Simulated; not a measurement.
## All-electron card of ZrCu

```
Zr Cu
1.0
     3.24219    0.00000    0.00000
     0.00000    4.13822    0.00000
    -1.51036    0.00000    5.29850
Zr Cu
2 2
Cartesian
  0.8507 3.1037 1.0262
  0.8812 1.0346 4.2723
  -0.7712 3.1037 3.3788
  2.5030 1.0346 1.9197
```

Atoms are numbered in the order listed.

Conventional cell: a = 3.242 Å, b = 4.138 Å, c = 5.510 Å, α = 90.00°, β = 105.91°, γ = 90.00°. Around Zr (atom 1) lie 7 Cu at 2.76 to 2.95 Å. Around Cu (atom 3) lie 2 Cu at 2.53 Å and 6 Zr at 2.76 to 2.86 Å.

The cell is the one relaxed in the Materials Project (mp-1067210), not relaxed further here; entries there can be hypothetical.

Methods: DFT, r2SCAN, all-electron LAPW, scalar-relativistic; DFT, r2SCAN, PAW with the program's default frozen-core files, scalar-relativistic.

For LAPW: a Γ-centred 13×10×8 k mesh, Fermi–Dirac smearing of 0.03 eV, basis error target 0.5 meV/atom, no spin polarisation. PAW takes a cutoff of 500 eV at this cell (files made with PBE, cores remade for this functional). The runs share mesh, smearing and spin set-up. Values come from LAPW unless marked.

```
Pressure at this cell                                                                                                  : -27.9 kbar
Band gap                                                                                                               : none: bands cross the Fermi level, a metal
Stress xx, yy, zz (compression positive)                                                                               : -2.17, -3.00, -3.21 GPa
Largest force                                                                                                          : 0.200 eV/Å on Zr2
Density of states at the Fermi level (0.2 eV bin)                                                                      : 3.46 states/eV per cell
Löwdin charges (with 0.56 e of the cell spilling out of the atomic basis, so their sizes and signs hang on that basis) : Zr1 -0.07, Cu3 0.35 e
Bader charges (from the PAW run)                                                                                       : Zr1 +1.18, Cu3 -1.18 e
Volume per atom                                                                                                        : 119.9 bohr³
```

Of two timed runs behind this (inputs of 4 atoms), the shorter took 3.8 min of wall time and the longer 12 min, on one thread (processor not recorded). Launch command: `dft run input.yaml --threads 1 --pin off --max-ram 4096MiB --backend cpu --events-out ev --progress --plain --runs-dir out`. The program was a development build.
